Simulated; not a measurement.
Crystal: LaBi.

```
Bi La
1.0
     0.00000    3.28250    3.28250
     3.28250    0.00000    3.28250
     3.28250    3.28250    0.00000
Bi La
1 1
Direct
  0.50000 0.50000 0.50000
  0.00000 0.00000 0.00000
```

* Program: an electronic-structure code
* Task: relaxation of cell and atoms
* Functional: PBEsol
* Dispersion: D3(BJ)
* Potentials or basis: built-in PAW
* Cutoff: 420 eV (not typed: the program's choice for these potentials)
* k mesh: 7 × 7 × 7
* Occupations: fermi-dirac, width 0.05 eV
* Spin: no spin polarisation

At the start: volume 35.37 Å³/atom.

**Question.** Where does the relaxation end?

**Answer.** It ends after 5 steps and the volume is 33.76 Å³/atom (-4.6 %); space group Fm-3m (No. 225, to 0.05 Å).

Step by step:
```tsv
step	energy change (eV)	largest force (eV/Å)	volume (Å³)
1	0.0000	0.0000	70.74
2	-0.0158	0.0000	65.57
3	-0.0261	0.0000	67.65
4	-0.0262	0.0000	67.51
5	-0.0259	0.0000	67.51
```

Final structure:
```
CELL_PARAMETERS angstrom
0.00000 3.23181 3.23181
3.23181 0.00000 3.23181
3.23181 3.23181 0.00000
ATOMIC_POSITIONS crystal
Bi 0.50000 0.50000 0.50000
La 0.00000 0.00000 0.00000
```

Caveat: the plane-wave basis is chosen anew once the cell has moved, so the energies of steps on either side of that aren't comparable; the PAW data sets come from PBE, with cores solved anew for the run's functional, which leaves a small shift of forces and pressure.

Run time: the PBEsol+D3(BJ) cell relaxation behind this (2 atoms in its input) took 4 s (wall time) on 2 threads of Arm Neoverse V2, with a peak memory of 0.36 GiB. Command: `dft run input.yaml --threads 2 --pin off --max-ram 5632MiB --backend cpu --events-out ev --progress --plain --runs-dir out`. The host was shared, so the time is rough. The program was a development build.
